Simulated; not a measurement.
Runs of the program on KNi2S2. The structure is tetragonal, space group I4/mmm (No. 139). Conventional cell: a = 3.791 Å, b = 3.791 Å, c = 12.829 Å, α = 90.00°, β = 90.00°, γ = 90.00°. Ni (site symmetry -4m2) has 4 S at 2.36 Å and 4 Ni at 2.68 Å as nearest neighbours. K (site symmetry 4/mmm) is surrounded by 8 S at 3.23 Å. S (site symmetry 4mm) has 4 Ni at 2.36 Å as nearest neighbours.

```csv
task,level,cell,points for each segment of the path,gap on the mesh (eV),pressure (GPa),moment (μB),relaxed volume (Å³/atom),largest force (eV/Å)
band structure,PBEsol,as given,14,none,-7.4,(a),-,1.56
relaxation of cell and atoms,PBEsol+D4,relaxed,-,-,0.0,0.00,16.67,-
relaxation of cell and atoms,PBE+D4,relaxed,-,-,0.0,0.00,(c),-
relaxation of cell and atoms,LDA,relaxed,-,none,0.0,0.00,(b),-
band structure,LDA,as given,14,none,-10.6,2.17,-,1.85
relaxation of cell and atoms,PBEsol+D3(BJ),relaxed,-,none,0.0,0.00,16.21,-
```

Alike in all rows: potentials or basis built-in PAW; spin collinear, ferromagnetic start; k mesh 10 × 10 × 10; cutoff (eV) 420; smearing fermi-dirac 0.05 eV.

Problem. Fill in the values left out.

Solution. (a) 2.43; (b) 16.38; (c) 17.53.

Caveats: the PAW data sets come from PBE, with cores solved anew for the run's functional, which leaves a small shift of forces and pressure (some runs); the plane-wave basis is chosen anew once the cell has moved, so the energies of steps on either side of that aren't comparable (some runs); the starting moments weren't kept (some runs); forces of over 1 eV/Å show positions far from the minimum, so gaps and moduli don't describe the material at rest (some runs); the volume moved by -11 % from the deposited cell, more than functionals usually miss (some runs); the volume moved by -12 % from the deposited cell, more than functionals usually miss (some runs); pairwise dispersion overbinds metals, which lowers pressure and volume (some runs).

A gap of «none» marks a metal or a gap under the smearing width.

Wall-clock times with 5 atoms in the input: PBEsol band structure, 34 s; LDA band structure, 43 s; PBEsol+D4 cell relaxation, 59 s; PBE+D4 cell relaxation, 68 s; PBEsol+D3(BJ) cell relaxation, 71 s; LDA cell relaxation, 2.5 min. They ran on 2 threads of AMD EPYC 9R45 (Zen 5) or Intel Xeon Platinum 8375C (Ice Lake). Launch command: `dft run input.yaml --threads 2 --pin off --max-ram 5632MiB --backend cpu --events-out ev --progress --plain --runs-dir out`. This isn't a like-for-like benchmark. The hosts were shared with other jobs. The program was a development build.
